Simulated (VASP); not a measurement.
# CO2 (P4_2/mnm) in VASP: a series of runs

One crystal, CO2, is run at these levels: BLYP+D4, r2SCAN; tasks: electron localisation function, single point.

Everything below comes from runs of VASP 6.6.1. Logs are shortened: lines on timing, memory, paths and dates and some standing lists are left out, and cuts for length are marked.

## 1. Starting point

It takes space group P4_2/mnm (No. 136, tetragonal). Conventional cell: a = 4.227 Å, b = 4.227 Å, c = 4.688 Å, α = 90.00°, β = 90.00°, γ = 90.00°. O (site symmetry m2m) is surrounded by 1 C at 1.17 Å. C (site symmetry mmm) has 2 O at 1.17 Å as nearest neighbours.

The cell comes from a database or a generator and needn't be the stable form of this composition.

## 2. Electron localisation function, BLYP+D4

File INCAR:

```
PREC     = Accurate       # precision mode
ENCUT    = 520            # plane-wave cutoff, eV
EDIFF    = 1E-6           # SCF threshold, eV
ISMEAR   = 0              # smearing method
SIGMA    = 0.01           # smearing width, eV
LREAL    = False          # projectors in reciprocal space
LASPH    = True           # aspherical terms in the spheres
NELM     = 60             # most SCF steps
ALGO     = Normal         # electronic algorithm
ISIF     = 2              # what is computed and relaxed
LWAVE    = False          # write WAVECAR
LCHARG   = True           # write CHGCAR
GGA      = B5             # functional
ALDAX    = 1.0          
AGGAX    = 1.0          
AGGAC    = 1.0          
ALDAC    = 0.0          
IVDW     = 13             # dispersion correction
VDW_S6   = 1.0          
VDW_S8   = 2.34076671   
VDW_A1   = 0.44488865   
VDW_A2   = 4.0933009    
LELF     = True           # ELF
```

File KPOINTS:

```
regular mesh
0
Gamma
  6 6 6
```

File POSCAR:

```
CO2
1.0
    4.2272127900      0.0000000000      0.0000000000
    0.0000000000      4.2272127900      0.0000000000
    0.0000000000      0.0000000000      4.6877715900
O C
4 2
Direct
    0.8048268600      0.8048268600      0.0000000000
    0.1951731400      0.1951731400      0.0000000000
    0.6951731400      0.3048268600      0.5000000000
    0.3048268600      0.6951731400      0.5000000000
    0.0000000000      0.0000000000      0.0000000000
    0.5000000000      0.5000000000      0.5000000000
```

Potentials or basis: VASP PAW PBE potentials, release 64 (O, C).

Command:

```
cat potpaw_PBE.64/O/POTCAR potpaw_PBE.64/C/POTCAR > POTCAR
mpirun -np 1 vasp_std > vasp.out
```

OUTCAR:

```text
PREC = Accurate
   ENCUT = 520
   EDIFF = 1E-6
   ISMEAR = 0
   LREAL = False
   LASPH = True
   NELM = 60
   ISIF = 2
   GGA = B5
   IVDW = 13

 ion  position               nearest neighbor table
   1  0.805  0.805  0.000-   5 1.17
   2  0.195  0.195  0.000-   5 1.17
   3  0.695  0.305  0.500-   6 1.17
   4  0.305  0.695  0.500-   6 1.17
   5  0.000  0.000  0.000-   1 1.17   2 1.17
   6  0.500  0.500  0.500-   3 1.17   4 1.17

  LATTYP: Found a simple tetragonal cell.
 ALAT       =     4.2272127900
 C/A-ratio  =     1.1089509383

  Lattice vectors:

 A1 = (   4.2272127900,   0.0000000000,   0.0000000000)
 A2 = (   0.0000000000,   4.2272127900,   0.0000000000)
 A3 = (   0.0000000000,   0.0000000000,   4.6877715900)

Analysis of symmetry for initial positions (statically):
=====================================================================
 Subroutine PRICEL returns:
 Original cell was already a primitive cell.

 Routine SETGRP: Setting up the symmetry group for a
 simple tetragonal supercell.

 Subroutine GETGRP returns: Found 16 space group operations
 (whereof  8 operations were pure point group operations)
 out of a pool of 16 trial point group operations.

The static configuration has the point symmetry D_2h.
 The point group associated with its full space group is D_4h.

Analysis of symmetry for dynamics (positions and initial velocities):
=====================================================================
 Subroutine PRICEL returns:
 Original cell was already a primitive cell.

 Routine SETGRP: Setting up the symmetry group for a
 simple tetragonal supercell.

 Subroutine GETGRP returns: Found 16 space group operations
 (whereof  8 operations were pure point group operations)
 out of a pool of 16 trial point group operations.

The dynamic configuration has the point symmetry D_2h.
 The point group associated with its full space group is D_4h.

 Subroutine INISYM returns: Found 16 space group operations
 (whereof  8 operations are pure point group operations),
 and found     1 'primitive' translations

----------------------------------------------------------------------------------------

                                     Primitive cell

  volume of cell :      83.7673

  direct lattice vectors                    reciprocal lattice vectors
     4.227212790  0.000000000  0.000000000     0.236562494  0.000000000  0.000000000
     0.000000000  4.227212790  0.000000000     0.000000000  0.236562494  0.000000000
     0.000000000  0.000000000  4.687771590     0.000000000  0.000000000  0.213320974

  length of vectors
     4.227212790  4.227212790  4.687771590     0.236562494  0.236562494  0.213320974

  position of ions in fractional coordinates (direct lattice)
     0.804826860  0.804826860  0.000000000
     0.195173140  0.195173140  0.000000000
     0.695173140  0.304826860  0.500000000
     0.304826860  0.695173140  0.500000000
     0.000000000  0.000000000  0.000000000
     0.500000000  0.500000000  0.500000000

  ion indices of the primitive-cell ions
   primitive index   ion index
                 1           1
                 2           2
                 3           3
                 4           4
                 5           5
                 6           6

----------------------------------------------------------------------------------------

 KPOINTS: regular mesh

Automatic generation of k-mesh.
 Grid dimensions read from file:
 generate k-points for:    6    6    6

 Generating k-lattice:

  Cartesian coordinates                     Fractional coordinates (reciprocal lattice)
     0.039427082  0.000000000  0.000000000     0.166666667  0.000000000  0.000000000
     0.000000000  0.039427082  0.000000000     0.000000000  0.166666667  0.000000000
     0.000000000  0.000000000  0.035553496     0.000000000  0.000000000  0.166666667

  Length of vectors
     0.039427082  0.039427082  0.035553496

  Shift w.r.t. Gamma in fractional coordinates (k-lattice)
     0.000000000  0.000000000  0.000000000

 Subroutine IBZKPT returns following result:
 ===========================================

 Found     40 irreducible k-points:

 Following reciprocal coordinates:
            Coordinates               Weight
  0.000000  0.000000  0.000000      1.000000
  0.166667  0.000000  0.000000      4.000000
  0.333333  0.000000  0.000000      4.000000
  0.500000  0.000000  0.000000      2.000000
  0.166667  0.166667  0.000000      4.000000
  0.333333  0.166667  0.000000      8.000000
[... 16 lines left out ...]
  0.333333  0.000000  0.333333      8.000000
  0.500000  0.000000  0.333333      4.000000
 [... further k-points ...]
   k-points           NKPTS =     40   k-points in BZ     NKDIM =     40   number of bands    NBANDS=     20
   number of dos      NEDOS =    301   number of ions     NIONS =      6
   total plane-waves  NPLWV =  36864
   dimension x,y,z NGX =    32 NGY =   32 NGZ =   36
   dimension x,y,z NGXF=    64 NGYF=   64 NGZF=   72
   ions per type =               4   2
   NGX,Y,Z   is equivalent  to a cutoff of  12.58, 12.58, 12.77 a.u.
   NGXF,Y,Z  is equivalent  to a cutoff of  25.17, 25.17, 25.53 a.u.
 SYSTEM =  unknown system
   PREC   = accura    normal or accurate (medium, high low for compatibility)
   ISTART =      0    job   : 0-new  1-cont  2-samecut
   ICHARG =      2    charge: 1-file 2-atom 10-const
   ISPIN  =      1    spin polarized calculation?
   LNONCOLLINEAR =      F non collinear calculations
   LSORBIT =      F    spin-orbit coupling
   LASPH  =      T    aspherical Exc in radial PAW
   ENCUT  =  520.0 eV  38.22 Ry    6.18 a.u.   7.86  7.86  8.72*2*pi/ulx,y,z
   NELM   =     60;   NELMIN=  2; NELMDL= -5     # of ELM steps
   EDIFF  = 0.1E-05   stopping-criterion for ELM
   LREAL  =      F    real-space projection
   EDIFFG = 0.1E-04   stopping-criterion for IOM
   NSW    =      0    number of steps for IOM
   IBRION =     -1    ionic relax: 0-MD 1-quasi-New 2-CG
   NFREE  =      0    steps in history (QN), initial steepest desc. (CG)
   ISIF   =      2    stress and relaxation
   ISYM   =      2    0-nonsym 1-usesym 2-fastsym
   POTIM  = 0.5000    time-step for ionic-motion
   TEBEG  =    0.0;   TEEND  =   0.0 temperature during run
   PSTRESS=    0.0 pullay stress
   NELECT =      32.0000    total number of electrons
   NUPDOWN=      -1.0000    fix difference up-down
   EMIN   =  10.00;   EMAX   =-10.00  energy-range for DOS
   EFERMI =   0.00;   METHOD = LEGACY
   ISMEAR =     0;   SIGMA  =   0.01  broadening in eV -4-tet -1-fermi 0-gaus
   EFERMI_NEDOS =   21; number of points for ismear=-14 and -15
   IALGO  =     38    algorithm
   IMIX   =      4    mixing-type and parameters
     AMIX     =   0.40;   BMIX     =  1.00
     AMIX_MAG =   1.60;   BMIX_MAG =  1.00
  volume/ion in A,a.u.               =      13.96        94.21
  Fermi-wavevector in a.u.,A,eV,Ry     =   1.187864  2.244737 19.198094  1.411020
  Thomas-Fermi vector in A             =   2.324006
   LORBIT       =      0    0 simple, 1 ext, 2 COOP (PROOUT), +10 PAW based schemes
   GGA     = B5    functional components
   LHFCALC =     F    Hartree Fock is set to
   AEXX    =    0.0000 exact exchange contribution
   IVDW    =    13    specifies the selected vdW correction
   LEPSILON=     F    determine dielectric tensor
   LRPA    =     F    only Hartree local field effects (RPA)
 non-spin polarized calculation
 Gauss-broadening in eV      SIGMA  =   0.01
  energy-cutoff  :      520.00
  volume of cell :       83.77
 maximum number of plane-waves:      2288
 NGX is ok and might be reduce to    32
   NGX = 15   NGY = 15   NGZ = 17

 number of electron      32.0000023 magnetization

 Free energy of the ion-electron system (eV)
  ---------------------------------------------------
  ext. energy  EPLUGINS =         0.00000000
  ---------------------------------------------------
  free energy    TOTEN  =       -44.08660460 eV

  energy without entropy =      -44.08660460  energy(sigma->0) =      -44.08660460

 E-fermi :  -2.8795     XC(G=0):  -7.9629

 val. band max:       -2.9346035419   @ k =   0.5000   0.5000   0.5000
 cond. band min:       3.5983394428   @ k =   0.0000   0.0000   0.0000
 fundamental gap:      6.5329429848
 Fermi energy:        -2.8795188881

 k-point     1 :       0.0000    0.0000    0.0000
  band No.  band energies     occupation
      1     -23.7205      2.00000
      2     -23.4209      2.00000
      3     -22.5255      2.00000
      4     -22.5255      2.00000
      5      -8.4857      2.00000
      6      -8.1346      2.00000
[... 12 lines left out ...]
     19       4.9493      0.00000
     20       4.9493      0.00000

 k-point     2 :       0.1667    0.0000    0.0000
  band No.  band energies     occupation
      1     -23.6931      2.00000
      2     -23.4309      2.00000
      3     -22.5353      2.00000
      4     -22.5325      2.00000
      5      -8.4370      2.00000
      6      -8.1739      2.00000
[... 12 lines left out ...]
     19       4.9915      0.00000
     20       4.9927      0.00000

 k-point     3 :       0.3333    0.0000    0.0000
  band No.  band energies     occupation
      1     -23.6220      2.00000
      2     -23.4673      2.00000
      3     -22.5537      2.00000
      4     -22.5485      2.00000
      5      -8.3248      2.00000
      6      -8.2312      2.00000
[... 12 lines left out ...]
     19       5.0874      0.00000
     20       5.1414      0.00000

 k-point     4 :       0.5000    0.0000    0.0000
  band No.  band energies     occupation
      1     -23.5359      2.00000
      2     -23.5359      2.00000
      3     -22.5595      2.00000
      4     -22.5595      2.00000
      5      -8.2559      2.00000
      6      -8.2559      2.00000
[... 429 lines left out ...]
 k-point    23 :       0.3333    0.0000    0.3333
  band No.  band energies     occupation
      1     -23.5787      2.00000
      2     -23.5011      2.00000
      3     -22.5560      2.00000
      4     -22.5530      2.00000
      5      -8.3308      2.00000
      6      -8.2834      2.00000
[... 12 lines left out ...]
     19       5.2931      0.00000
     20       5.4335      0.00000

 k-point    24 :       0.5000    0.0000    0.3333
  band No.  band energies     occupation
      1     -23.5293      2.00000
      2     -23.5293      2.00000
      3     -22.5648      2.00000
      4     -22.5648      2.00000
      5      -8.1904      2.00000
      6      -8.1904      2.00000
[... 12 lines left out ...]
     19       5.4208      0.00000
     20       5.4208      0.00000

 [... further k-points ...]

------------------------ aborting loop because EDIFF is reached ----------------------------------------

  DFT-D4 for vdW energy calculation

  Edisp (eV):   -0.86175

  FORCE on cell =-STRESS in cart. coord.  units (eV):
  Direction    XX          YY          ZZ          XY          YZ          ZX
  --------------------------------------------------------------------------------------
  -------------------------------------------------------------------------------------
  Total       1.87266     1.87266     0.03719     0.00000     0.00000     0.00000
  in kB      35.81737    35.81737     0.71126     0.00000     0.00000     0.00000
  external pressure =       24.12 kB  Pullay stress =        0.00 kB

 VOLUME and BASIS-vectors are now :
 -----------------------------------------------------------------------------
  energy-cutoff  :      520.00
  volume of cell :       83.77
      direct lattice vectors                 reciprocal lattice vectors
     4.227212790  0.000000000  0.000000000     0.236562494  0.000000000  0.000000000
     0.000000000  4.227212790  0.000000000     0.000000000  0.236562494  0.000000000
     0.000000000  0.000000000  4.687771590     0.000000000  0.000000000  0.213320974

 POSITION                                       TOTAL-FORCE (eV/Angst)
 -----------------------------------------------------------------------------------
      3.40217      3.40217      0.00000        -0.552782     -0.552782      0.000000
      0.82504      0.82504      0.00000         0.552782      0.552782     -0.000000
      2.93864      1.28857      2.34389         0.552782     -0.552782      0.000000
      1.28857      2.93864      2.34389        -0.552782      0.552782     -0.000000
      0.00000      0.00000      0.00000         0.000000     -0.000000      0.000000
      2.11361      2.11361      2.34389         0.000000     -0.000000      0.000000
 -----------------------------------------------------------------------------------
    total drift:                                0.000000      0.000000     -0.000000

  FREE ENERGIE OF THE ION-ELECTRON SYSTEM (eV)
  ---------------------------------------------------
  free  energy   TOTEN  =       -44.9483551088 eV

  energy  without entropy=      -44.9483551088  energy(sigma->0) =      -44.94835511
```

Wall time 33 s (1 thread of AMD EPYC 9R45 (Zen 5), shared host); peak memory 0.17 GiB.

What came out:

| Property | Result |
| --- | --- |
| Free energy | -44.9484 eV |
| Pressure | 2.4 GPa |
| Largest force | 0.782 eV/Å |
| Band gap on the k mesh | 6.53 eV, indirect (least direct gap 7.01 eV) |
| Dispersion energy per atom | -0.144 eV |

Forces on the atoms (eV/Å):
```
O   -0.553 -0.553  0.000
O    0.553  0.553  0.000
O    0.553 -0.553  0.000
O   -0.553  0.553  0.000
C    0.000  0.000  0.000
C    0.000  0.000  0.000
```

Stress tensor (GPa, compression positive):
```
3.58 0.00 0.00
0.00 3.58 0.00
0.00 0.00 0.07
```

Levels at points of the mesh, in eV from the valence-band top:
```tsv
k point	band 13	band 14	band 15	band 16	band 17	band 18	band 19	band 20
(0.00, 0.00, 0.00)	-1.40	-0.55	-0.47	-0.47	6.53	7.43	7.88	7.88
(0.50, 0.00, 0.00)	-0.53	-0.53	-0.48	-0.48	8.06	8.06	8.15	8.15
(0.50, 0.50, 0.00)	-0.67	-0.67	0.00	0.00	8.18	8.18	8.29	8.29
(0.00, 0.00, 0.50)	-0.99	-0.99	-0.47	-0.47	7.83	7.83	8.02	8.02
(0.50, 0.00, 0.50)	-0.90	-0.90	-0.27	-0.27	7.91	7.91	8.42	8.42
(0.50, 0.50, 0.50)	-0.51	-0.51	0.00	0.00	7.64	7.64	8.30	8.30
```

Caveat: the standard files for N, O and F lose accuracy on very short bonds; the PAW data sets were made with another functional, which shifts forces and pressure a little. A hybrid or GW would open this gap; BLYP tends to underestimate it.

## 3. Single point, r2SCAN

File INCAR:

```
PREC = Accurate
ENCUT = 900
EDIFF = 1E-8
ISMEAR = 0
SIGMA = 0.02
LREAL = False
LASPH = True
NELM = 100
ALGO = Normal
ISIF = 2
LWAVE = False
LCHARG = False
METAGGA = R2SCAN
LMIXTAU = True
ADDGRID = False
```

File KPOINTS:

```
regular mesh
0
Gamma
  9 9 8
```

POSCAR is that of step 2.

Potentials or basis: VASP PAW PBE potentials, release 64 (O, C).

Command:

```
cat potpaw_PBE.64/O/POTCAR potpaw_PBE.64/C/POTCAR > POTCAR
mpirun -np 1 vasp_std > vasp.out
```

It took 10 min on 1 thread of Intel Xeon 6975P-C (Granite Rapids), shared host; peak memory 0.44 GiB.

It converged, with:

- Free energy: -51.5385 eV
- Pressure: 0.3 GPa
- Largest force: 0.007 eV/Å
- Band gap on the k mesh: 7.18 eV, indirect (least direct gap 7.65 eV)

Forces on the atoms (eV/Å):
```
O    0.005  0.005  0.000
O   -0.005 -0.005  0.000
O   -0.005  0.005  0.000
O    0.005 -0.005  0.000
C    0.000  0.000  0.000
C    0.000  0.000  0.000
```

Stress tensor (GPa, compression positive):
```
0.37 0.00 0.00
0.00 0.37 0.00
0.00 0.00 0.26
```

Levels at points of the mesh, in eV from the valence-band top:
```
           k point  band 12  band 13  band 14  band 15  band 16  band 17  band 18  band 19  band 20
(0.00, 0.00, 0.00)    -3.51    -1.39    -0.54    -0.46    -0.46     7.18     8.16     8.59     8.59
(0.00, 0.00, 0.50)    -3.86    -0.98    -0.98    -0.46    -0.46     8.60     8.60     8.73     8.73
```

Caveat: the standard files for N, O and F lose accuracy on very short bonds; the PAW data sets were made with another functional, which shifts forces and pressure a little; an odd mesh through Γ misses points on the zone boundary, where band edges often lie.

## 4. Single point, r2SCAN

INCAR is that of step 3.

KPOINTS is that of step 3.

File POSCAR:

```
CO2
1.0
    4.2272127900      0.0000000000      0.0000000000
    0.0000000000      4.2272127900      0.0000000000
    0.0000000000      0.0000000000      4.6877715900
O C
4 2
Direct
    0.7998550000      0.8106260000     -0.0015650000
    0.2049920000      0.2030910000     -0.0012650000
    0.6721320000      0.3073690000      0.5000860000
    0.3101930000      0.6757250000      0.4907480000
   -0.0081430000      0.0098620000     -0.0042660000
    0.4753520000      0.5019460000      0.5043420000
```

Command:

```
cat potpaw_PBE.64/O/POTCAR potpaw_PBE.64/C/POTCAR > POTCAR
mpirun -np 1 vasp_std > vasp.out
```

Wall time 42 min (1 thread of Intel Xeon 6975P-C (Granite Rapids), shared host); peak memory 1 GiB.

Results (log left out):

```yaml
Free_energy: -49.7449 eV
Pressure: 14.3 GPa
Largest_force: 26.143 eV/Å
Band_gap_on_the_k_mesh: 7.04 eV, indirect (least direct gap 7.44 eV)
```

Forces in eV/Å, atoms in the order of the input:
```
O     0.371   0.627  -0.086
O    -3.215  -2.606  -0.126
O     0.800  -0.918   0.350
O   -18.113  18.814  -1.182
C     2.747   2.011   0.203
C    17.412 -17.927   0.842
```

Stress tensor (GPa, compression positive):
```
 19.62 -32.17   2.08
-32.17  22.97  -2.29
  2.08  -2.29   0.22
```

Levels at points of the mesh, in eV from the valence-band top:
```
           k point  band 13  band 14  band 15  band 16  band 17  band 18  band 19  band 20
(0.00, 0.00, 0.00)    -1.38    -0.60    -0.53    -0.40     7.04     7.98     8.07     9.97
(0.00, 0.00, 0.50)    -1.12    -0.88    -0.54    -0.44     7.91     8.12     8.69     9.66
```

Caveat: the standard files for N, O and F lose accuracy on very short bonds; the PAW data sets were made with another functional, which shifts forces and pressure a little; an odd mesh through Γ misses points on the zone boundary, where band edges often lie.

(Part 1 of 2 ends here.)
